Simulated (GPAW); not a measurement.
ZrPbO3, 5 atoms in the cell. It takes space group Pm-3m (No. 221, cubic). Conventional cell: a = 4.209 Å, b = 4.209 Å, c = 4.209 Å, α = 90.00°, β = 90.00°, γ = 90.00°. Pb (site symmetry m-3m) is surrounded by 12 O at 2.98 Å. Zr (site symmetry m-3m) is surrounded by 6 O at 2.10 Å. O (site symmetry 4/mmm) has 2 Zr at 2.10 Å as nearest neighbours. The cell is a database's computed one.

| Property | Result |
| --- | --- |
| Program | GPAW 26.7.0 |
| Task | relaxation of cell and atoms |
| Functional | PBEsol |
| Dispersion | D3 |
| Potentials or basis | PAW data sets generated in the run's folder for this functional |
| Cutoff | 800 eV |
| Basis | pw |
| k mesh | 6 × 6 × 6 |
| Occupations | fermi-dirac, width 0.05 eV |
| Spin | no spin polarisation |
| Maxiter | 150 |
| Optimizer | BFGS |
| Fmax | 0.02 eV/Å |
| Max steps | 60 |
| Convergence | density=1e-05 forces=0.0001 |

Potentials or basis: PAW data sets generated in the run's folder for this functional, pw.

The run is started by

```bash
$ gpaw-setup -f PBEsol O Pb Zr
$ OMP_NUM_THREADS=1 python run.py
```

Hardware: 1 thread of Arm Neoverse V1 (shared host).

**Question.** Estimate the wall time of this run.

**Answer.** It took 3.7 min on 1 thread of Arm Neoverse V1, on a shared host, peak memory 0.34 GiB. Counts: scf iterations 40, plane waves 3887, bands 38, k points 20, ion steps 4.
